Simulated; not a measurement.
## Li₃As (P6_3/mmc): the band gap by level of theory

All numbers come from an electronic-structure code. No magnetic order and no zero-point or thermal motion.

Li₃As (P6_3/mmc) from a database structure, relaxed with r2SCAN. The symmetry is P6_3/mmc (No. 194, hexagonal); a = 4.352 Å, c = 7.773 Å in the conventional setting, 15.94 Å³ an atom. Li has 3 As at 2.51 Å; Li has 1 Li at 2.57 Å and 4 As at 2.60–2.82 Å; As has 11 Li at 2.51–2.82 Å.

```yaml
crystal:
  lattice:
    - [4.35244, 0.00000, 0.00000]
    - [-2.17622, 3.76932, 0.00000]
    - [0.00000, 0.00000, 7.77299]
  atoms:
    - { symbol: Li, position: [0.00000, 0.00000, 0.25000] }
    - { symbol: Li, position: [0.00000, 0.00000, 0.75000] }
    - { symbol: Li, position: [0.33333, 0.66667, 0.58471] }
    - { symbol: Li, position: [0.66667, 0.33333, 0.08471] }
    - { symbol: Li, position: [0.66667, 0.33333, 0.41529] }
    - { symbol: Li, position: [0.33333, 0.66667, 0.91529] }
    - { symbol: As, position: [0.33333, 0.66667, 0.25000] }
    - { symbol: As, position: [0.66667, 0.33333, 0.75000] }
```

Relaxed lattice by functional, symmetry kept:
```csv
functional,k mesh,a (Å),c (Å),volume (Å³/atom)
PBE,6×6×4,4.366,7.790,16.07
r2SCAN,6×6×4,4.352,7.773,15.94
PBEsol,6×6×4,4.329,7.728,15.68
LDA,6×6×4,4.258,7.598,14.91
```

Band edges at fixed r2SCAN geometry:

| level | k mesh | gap (eV) | kind | edges | least direct gap (eV) |
| --- | --- | --- | --- | --- | --- |
| LDA | 12×12×4 | 0.59 | indirect | Γ → K | 1.74 |
| PBE | 12×12×4 | 0.64 | indirect | Γ → K | 1.80 |
| PBE+SOC | 12×12×4 | 0.55 | indirect | Γ → K | 1.71 |
| r2SCAN | 12×12×4 | 1.05 | indirect | Γ → K | 2.38 |
| HSE06 | 6×6×2 | 1.17 | indirect | Γ → K | 2.50 |
| DDH-PBE0 | 6×6×2 | 1.24 | indirect | Γ → K | 2.49 |
| PBE0 | 6×6×2 | 1.79 | indirect | Γ → K | 3.13 |
| LC-ωPBE | 6×6×2 alone | 5.06 | indirect | Γ → K | 6.72 |

PBE, PBE+SOC: smearing of 0.02 eV; the others have fixed occupations.
Wave cutoffs: 420 eV, 500 eV (r2SCAN).
A mesh marked alone had no extra points solved.

HSE06 gives an indirect gap of 1.17 eV, from Γ to K; the least direct gap is 2.50 eV at Γ. Spin-orbit coupling changes the PBE gap by -0.09 eV, to 0.55 eV.

r2SCAN covers 77 % of the step from PBE to HSE06. Spin-orbit coupling moves the least or the direct gap by up to 0.09 eV, so it is at the margin where a tenth of an eV counts. Among these functionals the gap stays indirect.

r2SCAN (ground state on 6×6×4): The electronic dielectric tensor ε∞ is 6.53 along x and y, 6.54 along z. Born charges, averaged over directions: Li +0.80 to +0.88, As -2.56 e. PBE (ground state on 6×6×4): The clamped-ion dielectric constant comes out as 7.50 along x and y, 7.54 along z. Born charges, averaged over directions: Li +0.80 to +0.86, As -2.53 e.

Only the levels marked +SOC include spin-orbit coupling.

The meshes of the hybrids are coarse, so their gaps aren't converged to the digits shown.

Timing: 14 timed runs behind this (inputs of 8 atoms) took 11 s to 4.4 min of wall time each (median 24 s), on 2 threads of AMD EPYC 7R13 (Zen 3), plus one NVIDIA H100 GPU for 5 of the runs. Of these: LDA single point, 11 s on 2 threads; PBEsol relaxation, 12 s on 2 threads; PBE band structure, 14 s on 2 threads; r2SCAN single point, 16 s on 2 threads; HSE06 single point, 75 s on one NVIDIA H100 GPU, with 2 threads; LC-wPBE single point, 2.6 min on one NVIDIA H100 GPU, with 2 threads. The times give a sense of scale, and aren't a controlled comparison. The hosts were shared with other jobs. The program was a development build.
